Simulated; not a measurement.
What moves the pressure of SrCd?

```xyz
2
Lattice="4.0030 0.0000 0.0000 0.0000 4.0030 0.0000 0.0000 0.0000 4.0030" Properties=species:S:1:pos:R:3 pbc="T T T"
Sr    2.0015    2.0015    2.0015
Cd    0.0000    0.0000    0.0000
```

Atom numbers follow the list: Sr1, Cd2.

The cell is COD entry 2310286, as deposited and not checked against the literature; nothing was relaxed.

Theory: DFT, PBE, all-electron LAPW, scalar-relativistic.

The runs use a Γ-centred 10×10×10 k mesh, Fermi–Dirac smearing of 0.08 eV, basis error target 0.5 meV/atom, no spin polarisation.

In this reference run the pressure is 1.4 GPa (positive in compression). Each change below is made alone, on the same k mesh, with fractional coordinates held unless an atom is moved; x, y and z are the Cartesian axes.

Problem. Order the changes by the shift of the pressure, most negative first.
A. volume scaled by 0.97
B. functional lda
C. equal xy, yz and zx engineering shear strains of -4 %
D. functional r2scan
E. functional pbesol

Solution. B (-3.5 GPa), E (-1.9 GPa), D (-0.5 GPa), C (+0.2 GPa), A (+1.0 GPa).

Timing: 6 timed runs behind this (inputs of 2 atoms) took 12 to 33 s of wall time each (median 16 s), on one thread of Arm Neoverse V1 (where recorded). Some hosts were shared, and the program was a development build.
